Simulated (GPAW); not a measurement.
A run of GPAW 26.7.0 is set up as follows.

The input run.py:

```python
from ase import Atoms
from ase.calculators.mixing import SumCalculator
from ase.filters import FrechetCellFilter
from ase.io import write
from ase.optimize import BFGS
from dftd3.ase import DFTD3
from gpaw import GPAW, PW, setup_paths

setup_paths.insert(0, '.')

atoms = Atoms(['Ti', 'C'],
              cell=[[0.0, 2.1657188437, 2.1657188437],
                    [2.1657188437, 0.0, 2.1657188437],
                    [2.1657188437, 2.1657188437, 0.0]],
              scaled_positions=[[0.0, 0.0, 0.0],
                                [0.5, 0.5, 0.5]],
              pbc=True)

calc = GPAW(mode=PW(800),
            xc='PBEsol',
            kpts={'size': (11, 11, 11), 'gamma': True},
            occupations={'name': 'fermi-dirac', 'width': 0.05},
            nbands=18,
            convergence={'density': 1e-05, 'forces': 0.0001},
            maxiter=150,
            txt='gpaw.txt')
atoms.calc = SumCalculator([calc, DFTD3(damping='d3bj', params_tweaks=dict(method='pbesol', atm=True))])
opt = BFGS(FrechetCellFilter(atoms), trajectory='relax.traj', logfile='-')
done = opt.run(fmax=0.02, steps=60)
calc.write('gs.gpw')
write('result.traj', atoms)
print('Converged:', done)
print('Cell:', atoms.cell.cellpar().round(4))
print('Volume:', round(atoms.get_volume(), 4))
print(atoms.get_scaled_positions().round(5))
```

Potentials or basis: PAW data sets generated in the run's folder for this functional, pw.

The run is started by

```console
$ gpaw-setup -f PBEsol C Ti
$ OMP_NUM_THREADS=1 python run.py
```

Task: Estimate the band gap on the k mesh.

Result: None (metal or under the smearing width).

Task: Estimate the space group after relaxing (to 0.05 Å).

Result: Fm-3m (No. 225).

Task: Predict the relaxed cell.

Result: a = 3.020 Å, b = 3.020 Å, c = 3.020 Å, α = 60.00°, β = 60.00°, γ = 60.00°.

Task: Estimate the relaxed volume.

Result: 9.73 Å³/atom.

The path:
| step | energy change (eV) | largest force (eV/Å) | pressure (GPa) | volume (Å³) |
| --- | --- | --- | --- | --- |
| 1 | 0.0000 | 0.0000 | -11.04 | 20.32 |
| 2 | -0.0164 | 0.0000 | -7.38 | 20.01 |
| 3 | -0.0272 | 0.0000 | 0.35 | 19.44 |
| 4 | -0.0273 | 0.0000 | -0.01 | 19.47 |

Caveat: the real-space grid changes only in steps as the cell moves; pairwise dispersion overbinds metals, which lowers pressure and volume.

Run time: the GPAW run behind this (2 atoms in its input) took 67 s on one thread of Arm Neoverse V1. The host was shared with other jobs.
